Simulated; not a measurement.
# ZrSeS: reference runs

Aim: a first look at ZrSeS with PBE, on the cell as given.

Everything below comes from runs of the program. Logs are shortened: lines on timing, memory, paths and dates and some standing lists are left out, and cuts for length are marked.

## 1. The cell of the first run

The cell holds a slab with vacuum, 6 atoms: a = 3.750 Å, b = 3.750 Å, c = 24.232 Å, α = 90.00°, β = 90.00°, γ = 120.00°.

## 2. Single point, PBE (the (0 0 1) slab of ZrSeS, cut from the database cell, not relaxed)

Contents of input.yaml:

```yaml
crystal:
  lattice:
    - [3.7500238339, 0.0, 0.0]
    - [-1.875011917, 3.2476159049, 0.0]
    - [0.0, 0.0, 24.232108788]
  atoms:
    - { symbol: Se, position: [0.33333333, 0.66666666, 0.309506699] }
    - { symbol: Zr, position: [0.66666667, 0.33333334, 0.3761800593] }
    - { symbol: S, position: [0.0, 0.0, 0.4331974566] }
    - { symbol: Se, position: [0.33333333, 0.66666666, 0.5668025434] }
    - { symbol: Zr, position: [0.66666667, 0.33333334, 0.6334759038] }
    - { symbol: S, position: [0.0, 0.0, 0.690493301] }
hamiltonian:
  xc: pbe
  pseudopotentials: { kind: paw }
kpoints:
  mp_grid: { grid: [8, 8, 1] }
scf:
  occupations: { method: fermi_dirac, width: 0.05 }
output:
  forces: true
  eigenvalues: true
efield:
  axis: 3
  dipole_correction: true
  ramp_width: 0.04
```

Potentials or basis: built-in PAW.

Launch:

```
> dft run input.yaml --threads 4 --pin off --max-ram 11264MiB --backend cpu --events-out ev --progress --plain --runs-dir out
```

What it wrote:

```text
Warning: RAYON_NUM_THREADS=4 ignored (pool sized by the plan → 4); use --threads N
Engine: dft, aarch64-unknown-linux-gnu
Pseudopotentials: kind: paw
Pseudopotential: Se, paw, valence charge 16, recommended cutoff 420 eV (normal), Se.paw
Pseudopotential: Zr, paw, valence charge 12, recommended cutoff 420 eV (normal), Zr.paw
Pseudopotential: S, paw, valence charge 6, recommended cutoff 420 eV (normal), S.paw
Functional definition: PBE
  parameter kappa = 0.804
  parameter beta = 0.06672455060314922
  exchange = pbe_x(kappa = kappa, mu = beta*pi^2/3)
  correlation = pbe_c(beta = beta)
Crystal: 6 atoms, lattice volume = 295.114 Å³
Basis set: ecut = 420 eV, 5793 PW (Γ), exchange–correlation on 54×54×324 points (8 copies of the dense FFT grid, shifted against one another)
Bands: 41, of which v1, the nominal top of the filled ones, is band 34 counted from 1 (33 counted from 0)
Symmetry: 6 space group operations
Space group: P3m1 (ITA 156), of the structure as read, at distance tolerance 6.7e-5 Å
k-points: 10 of 64 (time reversal used)
Non-local potential: Se, projectors of the file, l = 0: 2, l = 1: 2, l = 2: 3, l = 3: 1
Non-local potential: Zr, projectors of the file, l = 0: 3, l = 1: 2, l = 2: 2, l = 3: 2
Non-local potential: S, projectors of the file, l = 0: 2, l = 1: 2, l = 2: 2
PAW form: soft (Blöchl's): semilocal exchange-correlation on the pseudo side does not see the compensation charge
PAW one-centre angular grid: Se, 590 points (default); XC on 64 Gauss nodes
PAW one-centre angular grid: Zr, 590 points (default); XC on 64 Gauss nodes
PAW one-centre angular grid: S, 110 points (default); XC on 64 Gauss nodes
Initial density: superposition of atomic densities (neutral atoms: chi_scale 0, normalization atom), corrected by the library's trained network
Initial wavefunctions: pseudopotential atomic-orbital guess
Functional: x = pbe(κ = 0.804, μ = 0.2195149727645171), c = pbe(β = 0.06672455060314922)
SCF iter   1: F=—  HF=-21118.707848 eV  |F-HF|=—  |Δ(HF+E_count)|=         —  Δρ=1.17e-3  dr2=1.46e-2  ethr=1.77e-3  p=0.001 e·Å  D=8.38e-4 V/Å  ΔV_dip=-0.02 eV  dr2_dipole=7.53e-4  V_vac-E_F(+/−)=5.44/5.46 eV  ⟨swp⟩=7.3  Hψ=1630  notcnv=0  defer=1
efield: sawtooth ramp at fractional position 0.9800 (placed from the atoms, in the widest stretch of the axis that holds none; the zero of the levels goes with the place), width 0.0400; the density the first Hamiltonian is built on has a dipole p = 0.001 e·Å; the dipole correction subtracts the counter field D = 8.38e-4 V/Å, which shifts the + side's vacuum level by -0.02 eV against the − side's; the planar-averaged density in the ramp window peaks in size at 4.2e-5 e/Å³
preconditioner: auto → Resta (q_TF=auto, 2.136 Å⁻¹)  ε∞=3.8  [insulator: Δε(μ)=0.743 eV  Ē_g=7.284 eV  σ=0.050 eV  W_gap=1.00  n_scr=58 (ndim 8)  ℏωp=12.2 eV  f_vac=0.494  D(μ)=0.00/eV (n_scr^D=0)  ε∞_Penn≈3.8  vacuum switching on, ρ_ref=3.8e-3 e/Å³]
SCF iter   2: F=—  HF=-21118.707656 eV  |F-HF|=—  |Δ(HF+E_count)|=   1.92e-4  Δρ=6.98e-4  dr2=3.08e-3  ethr=2.15e-5  p=0.007 e·Å  D=4.57e-3 V/Å  ΔV_dip=-0.11 eV  dr2_dipole=4.51e-4  V_vac-E_F(+/−)=5.46/5.57 eV  ⟨swp⟩=2.1  Hψ=764  notcnv=0  defer=6
SCF iter   3: F=—  HF=-21118.707688 eV  |F-HF|=—  |Δ(HF+E_count)|=   3.17e-5  Δρ=3.80e-4  dr2=4.50e-4  ethr=4.52e-6  p=0.003 e·Å  D=2.09e-3 V/Å  ΔV_dip=-0.05 eV  dr2_dipole=1.59e-6  V_vac-E_F(+/−)=5.48/5.53 eV  ⟨swp⟩=2.0  Hψ=486  notcnv=0  defer=6
SCF iter   4: F=—  HF=-21118.708216 eV  |F-HF|=—  |Δ(HF+E_count)|=   5.28e-4  Δρ=1.28e-4  dr2=7.52e-5  ethr=6.62e-7  p=0.003 e·Å  D=1.85e-3 V/Å  ΔV_dip=-0.04 eV  dr2_dipole=6.62e-6  V_vac-E_F(+/−)=5.50/5.55 eV  ⟨swp⟩=2.1  Hψ=542  notcnv=0  defer=6
SCF iter   5: F=—  HF=-21118.708397 eV  |F-HF|=—  |Δ(HF+E_count)|=   1.81e-4  Δρ=3.69e-5  dr2=1.09e-5  ethr=1.11e-7  p=0.002 e·Å  D=1.34e-3 V/Å  ΔV_dip=-0.03 eV  dr2_dipole=2.89e-7  V_vac-E_F(+/−)=5.52/5.55 eV  ⟨swp⟩=2.3  Hψ=584  notcnv=0  defer=6
SCF iter   6: F=—  HF=-21118.708394 eV  |F-HF|=—  |Δ(HF+E_count)|=   3.09e-6  Δρ=1.81e-5  dr2=4.13e-6  ethr=1.61e-8  p=0.002 e·Å  D=1.40e-3 V/Å  ΔV_dip=-0.03 eV  dr2_dipole=1.04e-6  V_vac-E_F(+/−)=5.52/5.56 eV  ⟨swp⟩=2.1  Hψ=532  notcnv=0  defer=6
SCF iter   7: F=—  HF=-21118.708392 eV  |F-HF|=—  |Δ(HF+E_count)|=   1.10e-6  Δρ=9.53e-6  dr2=7.99e-7  ethr=6.07e-9  p=0.002 e·Å  D=1.23e-3 V/Å  ΔV_dip=-0.03 eV  dr2_dipole=7.13e-8  V_vac-E_F(+/−)=5.53/5.56 eV  ⟨swp⟩=2.0  Hψ=513  notcnv=0  defer=6
SCF iter   8: F=-21118.708393 eV  HF=-21118.708393 eV  |F-HF|=9.58e-8  |Δ(HF+E_count)|=   3.86e-8  Δρ=3.87e-6  dr2=6.67e-8  ethr=1.47e-10  p=0.002 e·Å  D=1.25e-3 V/Å  ΔV_dip=-0.03 eV  dr2_dipole=1.60e-9  V_vac-E_F(+/−)=5.53/5.56 eV  ⟨swp⟩=10.6  Hψ=1938  notcnv=0
SCF 1 converged in 8 iterations: F = -21118.708393 eV  dr2 = 6.67e-8
SCF converged after 8 iterations
Free energy (F): -21118.708393 eV
Harris-Foulkes:  -21118.708393 eV  (|F-HF|=9.58e-8)
Internal energy: -21118.708335 eV  (E = F + TS)
E sigma→0 (E₀):  -21118.708364 eV
Entropy (-TS):   -0.000057 eV (-0.010 meV/atom)
Fermi energy:    1.285355 eV
Dipole field:    D = 0.001210 V/Å  (p = 0.001973 e·Å, saw-weighted, corrected)
Work function:   Φ+ = 5.5282 eV   Φ− = 5.5575 eV
Levels:          The Fermi level and band energies are counted from a zero that moves with the ramp; work functions are not
--- Per-component energies (eV) ---
  E_band       = -1545.339916
  E_kinetic    = 1115.449546
  E_local      = -45477.389450  (includes V_loc(G=0)·N_el)
  E_nonlocal   = -979.570531
  E_hartree    = 22140.164116
  E_xc         = -727.438631
  E_vxc        = -754.727715  (∫ρ·V_xc dr)
  E_paw        = -10929.059796  (= ΣΔE_a)
  E_vpaw       = 270.509689  (= ΣTr[D̂ρ^β])
  E_aug_tail   = -0.001134  (compensation charges beyond the density's cutoff)
  E_efield     = 0.000001  (sawtooth field / dipole correction)
  E_vefield    = 0.032859  (∫n·V_field dr)
  E_ewald      = 13739.137544
  E_smearing   = -0.000057  (= −TS)
  E_closure    = 0.000000  (closes the sum)
  Σ components = -21118.708393   (vs F -21118.708393, Δ=0.00e0)
--- Forces (eV/Å), atoms counted from 1 ---
  atom   1  Se     0.00000000     0.00000000    -0.17383561
  atom   2  Zr    -0.00000000     0.00000000     0.09820113
  atom   3  S     -0.00000000     0.00000000     0.01938461
  atom   4  Se     0.00000000     0.00000000    -0.12613935
  atom   5  Zr    -0.00000000    -0.00000000     0.13146517
  atom   6  S     -0.00000000    -0.00000000     0.05081782
  max |Σ_I F_I| component: 1.06e-4 eV/Å
--- Band table (eV; the first three rows and the last of 10) ---
  k-point 0: bands = ["-48.3668", "-48.3480", "-45.6175", "-45.6175", "-45.6104", "-45.6104", "-45.6061", "-45.5806", "-45.5806", "-45.5721", "-45.5721", "-45.5667", "-26.4136", "-26.3948", "-26.2912", "-26.2912", "-26.2729", "-26.2729", "-11.9070", "-11.8120", "-10.8989", "-10.7674", "-3.2792", "-2.8448", "-1.9353", "-1.9353", "-1.9211", "-1.9211", "-0.4785", "0.2924", "0.8719", "0.8719", "0.9265", "0.9265", "2.1871", "2.1871", "2.2061", "2.2061", "2.9835", "3.1596", "5.6371"]
  k-point 1: bands = ["-48.3649", "-48.3461", "-45.6175", "-45.6174", "-45.6104", "-45.6104", "-45.6060", "-45.5805", "-45.5805", "-45.5721", "-45.5721", "-45.5666", "-26.4068", "-26.3880", "-26.3223", "-26.3040", "-26.2979", "-26.2796", "-11.7645", "-11.6716", "-10.9019", "-10.7823", "-3.0981", "-2.6914", "-2.2559", "-2.1400", "-1.8614", "-1.8424", "-0.2453", "-0.1137", "0.0564", "0.4468", "0.4942", "0.5113", "2.2593", "2.2800", "2.6858", "2.7031", "3.2183", "3.4604", "5.0504"]
  k-point 2: bands = ["-48.3603", "-48.3414", "-45.6173", "-45.6171", "-45.6103", "-45.6103", "-45.6059", "-45.5803", "-45.5802", "-45.5721", "-45.5720", "-45.5665", "-26.3993", "-26.3872", "-26.3810", "-26.3685", "-26.3139", "-26.2956", "-11.4097", "-11.3267", "-10.8960", "-10.8069", "-2.8484", "-2.6030", "-2.4167", "-2.2323", "-1.7371", "-1.7070", "-1.5205", "-1.3591", "-0.0260", "0.0447", "0.1034", "0.3651", "2.0121", "2.0594", "3.3051", "3.3368", "3.5680", "3.7767", "4.8914"]
  k-point 9: bands = ["-48.3524", "-48.3335", "-45.6172", "-45.6163", "-45.6104", "-45.6101", "-45.6056", "-45.5802", "-45.5794", "-45.5722", "-45.5718", "-45.5662", "-26.4603", "-26.4421", "-26.4024", "-26.3842", "-26.3612", "-26.3423", "-10.8839", "-10.8703", "-10.6950", "-10.6610", "-2.9431", "-2.9320", "-2.5350", "-2.4776", "-2.0124", "-1.9928", "-1.2933", "-1.2488", "-1.1726", "-1.1143", "-0.7205", "-0.6967", "2.7109", "2.7702", "3.4700", "3.5237", "3.7072", "3.8272", "5.3089"]
```

Wall time 3.4 s (4 threads of Arm Neoverse V2, shared host); peak memory 0.65 GiB.

What came out:

```yaml
Free_energy: -21118.7084 eV
Largest_force: 0.174 eV/Å
Band_gap_on_the_k_mesh: 0.75 eV, indirect (least direct gap 1.26 eV)
Work_function_of_the_upper_face: 5.53 eV
Work_function_of_the_lower_face: 5.56 eV
Dipole_across_the_slab: 0.002 e·Å
```

Forces in eV/Å, atoms in the order of the input:
```
Se   0.000  0.000 -0.174
Zr   0.000  0.000  0.098
S    0.000  0.000  0.019
Se   0.000  0.000 -0.126
Zr   0.000  0.000  0.131
S    0.000  0.000  0.051
```

Levels at points of the mesh, in eV from the valence-band top:
| k point | band 32 | band 33 | band 34 | band 35 | band 36 | band 37 |
| --- | --- | --- | --- | --- | --- | --- |
| (0.00, 0.00, 0.00) | -0.05 | 0.00 | 0.00 | 1.26 | 1.26 | 1.28 |
| (0.00, -0.50, 0.00) | -1.20 | -1.09 | -1.00 | 0.75 | 0.83 | 2.81 |
